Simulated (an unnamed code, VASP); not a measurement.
# MgSb in VASP and in the unnamed code

```xyz
2
Lattice="3.6964 0.0000 0.0000 -1.8482 3.2012 0.0000 0.0000 0.0000 4.3381" Properties=species:S:1:pos:R:3 pbc="T T T"
Mg    0.0000    0.0000    0.0000
Sb    1.8482    1.0671    2.1690
```

The cell comes from a database or a generator and needn't be the stable form of this composition.

Alike in both runs: task single point; functional PBE; k mesh 15 × 15 × 12; occupations gaussian, width 0.15 eV; no spin polarisation.

```csv
,VASP,unnamed code
version,VASP 6.6.1,unnamed code
potentials or method,"VASP PAW PBE potentials, release 64 (Mg, Sb)","scalar-relativistic, plane waves, PAW"
plane-wave cutoff (eV),520,420
valence electrons in the cell,7,25
```

```tsv
	VASP	unnamed code	unnamed code less VASP
gap on the k mesh at the Fermi level (eV)	none	none	-
pressure (GPa)	-0.2	-0.2	+0.03
largest component of the traceless stress (GPa)	0.37	0.41	+0.047
```

A gap of «none» marks a metal or a gap that the smearing closes. The two sets of potentials don't hold the same shells in valence.

The runs have no spin-orbit coupling, so splittings on Sb are missing.
